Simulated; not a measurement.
## AlP: moving P off its site

AlP, F-43m, a = 5.451 Å (as given, not relaxed at this level: 1.0 GPa). The program: PBEsol, PAW, 420 eV, Γ-centred 8×8×8 mesh on 2 atoms, Gaussian smearing 0.05 eV; no spin polarisation.

```xyz
2
Lattice="0.0000 2.7255 2.7255 2.7255 0.0000 2.7255 2.7255 2.7255 0.0000" Properties=species:S:1:pos:R:3 pbc="T T T"
Al    0.0000    0.0000    0.0000
P     4.0882    4.0882    4.0882
```

Atom 2 (P) moves by x along the unit vector (0.000, -0.707, -0.707), with its periodic images; all else is held. y is the free energy of the cell over the start, F the force along the path summed over the moved atoms. Symmetry makes y even in x.

| x (Å) | y (meV) | F (eV/Å) |
| --- | --- | --- |
| -0.200 | 207.2 | 2.09 |
| -0.100 | 51.4 | 1.03 |
| 0.000 | 0.0 | 0.00 |
| 0.025 | 3.2 | -0.26 |
| 0.050 | 12.8 | -0.51 |
| 0.075 | 28.9 | -0.77 |
| 0.125 | ? | ? |
| 0.150 | 116.0 | -1.56 |
| 0.175 | 158.2 | -1.82 |

Fit y = c2 x² + c4 x⁴ to the energies of the other rows, give the force constant, and predict energy and force of the missing row.

Least squares on the rows shown. y = 5124.6 x² + 1373.6 x⁴. The force constant is 2 c2 = 10.2 eV/Å² (for all images moving together, not for a lone atom). With two atoms in a cubic cell this is the optical mode at Γ without the LO field: ω = 521.5 √(2 c2/μ) = 440 cm⁻¹ for μ = 14.42 u. The force −dy/dx at the missing row is -1.29 eV/Å (computed -1.29). At x = 0.125 the fit asked for gives 80.4 meV. The run gave 80.4 meV, the same to the digits shown.

Timing: 9 of the runs behind this (PBEsol single point; inputs of 2 atoms) took 0.75 to 4.4 s of wall time each (median 2.8 s), on one thread (processor not recorded). Launch command: `dft run input.yaml --threads 1 --pin off --max-ram 1228MiB --backend cpu --events-out ev --progress --plain --runs-dir out`. The program was a development build.
